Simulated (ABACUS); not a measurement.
## LaS: equation of state with PBE

The system is LaS.

```
La S
1.0
     0.00000    2.92700    2.92700
     2.92700    0.00000    2.92700
     2.92700    2.92700    0.00000
La S
1 1
Direct
  0.00000 0.00000 0.00000
  0.50000 0.50000 0.50000
```

* Program: ABACUS 3.10.1
* Task: equation of state
* Functional: PBE
* Potentials or basis: PseudoDojo NC SR 0.4.1 PBE standard
* Cutoff: 1510 eV
* Density cutoff: 6041 eV
* Basis: plane waves
* k mesh: 8 × 8 × 8
* Occupations: fermi-dirac, width 0.05 eV
* Spin: no spin polarisation
* Radial cutoff of the potentials (pseudo_rcut): 10 bohr
* SCF threshold on the density: 1e-08
* Max SCF steps: 100
* Eigensolver: dav
* Mixing: broyden
* Mixing share: 0.7
* Symmetry key: 1
* Bands: 13

- Equilibrium volume: 25.43 Å³/atom
- Bulk modulus: 80 GPa
- Pressure derivative of the bulk modulus: 4.5

Energy against volume, from the lowest point:
```csv
volume (Å³/atom),energy (meV/atom)
23.572,38.70
24.074,19.72
24.575,7.39
25.077,1.02
25.578,0.00
26.080,3.77
26.581,11.85
```

All runs of the series together: 2.5 min on 4 threads of Intel(R) Xeon(R) Platinum 8488C (Sapphire Rapids), with other jobs on the host.

Spin-orbit coupling is left out, which matters for the levels of La. PBE usually gives volumes a little too large and moduli too small.
